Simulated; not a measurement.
# GaN: from supercell energies to defect levels (Mn on the Ga site)

These are results of an electronic-structure code, DFT PBE, scalar-relativistic, plane waves, PAW, not measurements. (420 eV cutoff, 2×2×2 k-mesh, shifted by half a step, Gaussian smearing of 0.01 eV, collinear spin)

Host crystal, relaxed:

```xyz
2
Lattice="0.0000 2.2742 2.2742 2.2742 0.0000 2.2742 2.2742 2.2742 0.0000" Properties=species:S:1:pos:R:3 pbc="T T T"
Ga    0.0000    0.0000    0.0000
N     3.4114    3.4114    3.4114
```

The Mn on the Ga site was set at (0.000, 0.000, 0.000) of the host cell, in a supercell of 32 sites (376 Å³), relaxed at fixed cell in each charge q. The host's Kohn–Sham gap is 1.54 eV and its static dielectric constant 11.0 (mean). For each charge: the supercell's free energy over the neutral one with q electrons exchanged at the valence band top, F(q) − F(0) + qE_v; the image-charge term; and the term that aligns the potential far from the defect with the host's.

| q | F(q) − F(0) + qE_v (eV) | image charge (eV) | alignment (eV) |
| --- | --- | --- | --- |
| +1 | -1.207 | 0.262 | 0.064 |
| 0 | 0.000 | 0.000 | 0.000 |
| -1 | 1.290 | 0.262 | -0.071 |

Question: Add the terms and find the levels between neighbouring charges, ε(q/q′) = [A(q′) − A(q)]/(q − q′), with and without the two corrections.

Answer: A(q): -0.881 eV for +1, 0.000 eV for 0, 1.481 eV for -1.
```tsv
level	corrected (eV over E_v)	uncorrected (eV)
(+1/0)	0.88	1.21
(0/-1)	1.48	1.29
```

As a check, a point charge in a simple cubic cell of this volume has q²αe²/(2εL) = 0.257 q² eV (e² = 14.40 eV Å, α = 2.837, L = 7.22 Å); the shape of the real cell can change it somewhat. The term grows as q², so it pushes donor levels down and acceptor levels up. The program doubts the alignment for q = +1, -1, so levels beside it are uncertain by about that term.

Question: Which of these charges is lowest with the Fermi level at the valence band top, at mid-gap and at the conduction band bottom?

Answer: The line A(q) + qE_F that lies lowest gives the charge: +1 at E_F = 0.00 eV, +1 at E_F = 0.77 eV, -1 at E_F = 1.54 eV. In charge +1, 0 the cell has partly filled levels, from a carrier spread over the host's bands, a defect level that the small cell broadens into a band, or a degenerate defect level that the symmetric start can't split, so the levels beside it are doubtful. Without the alignment that the program doubts, the level (0/-1) would lie at 1.55 eV, outside the gap, so these runs don't decide whether the defect changes charge there. Charges beyond those computed could lie lower near the band edges.

Question: The neutral defect forms at 1.77 eV with atoms taken from and returned to the elements. What are the formation energies at those three Fermi levels, and what share of sites would hold the defect at 1200 K with E_F at mid-gap, if the host still stood at that temperature?

Answer: E_f = E_f(0) + A(q) + qE_F = 0.89, 1.66, 1.71 eV. In the dilute limit the share is exp(−E_f/k_BT) = exp(−1.659/0.1034) = 1.1×10⁻⁷, leaving out degeneracy and vibrational entropy. Both elements stand at their elemental potentials, a limit that the host or competing compounds often put out of reach. The small cell and the narrow Kohn–Sham gap leave errors of tenths of an eV or more, which change the share by orders of magnitude.

This zinc-blende form isn't the usual stable structure of the compound.

Cost: 7 of the runs behind this (inputs of 2 to 32 atoms) took 4 to 96 s of wall time each (median 61 s), on 1 to 10 threads of various Arm Neoverse and Intel Xeon processors (where recorded). For example: PBE single point, 6 s on 4 threads; PBE relaxation (3 runs), 61 to 88 s each on 4 threads. Launch command of the longest: `dft run input.yaml --threads 10 --pin off --max-ram 40960MiB --backend cpu --events-out ev --progress --plain --runs-dir out`. This isn't a like-for-like benchmark. Some machines were shared with other jobs. The program was a development build.
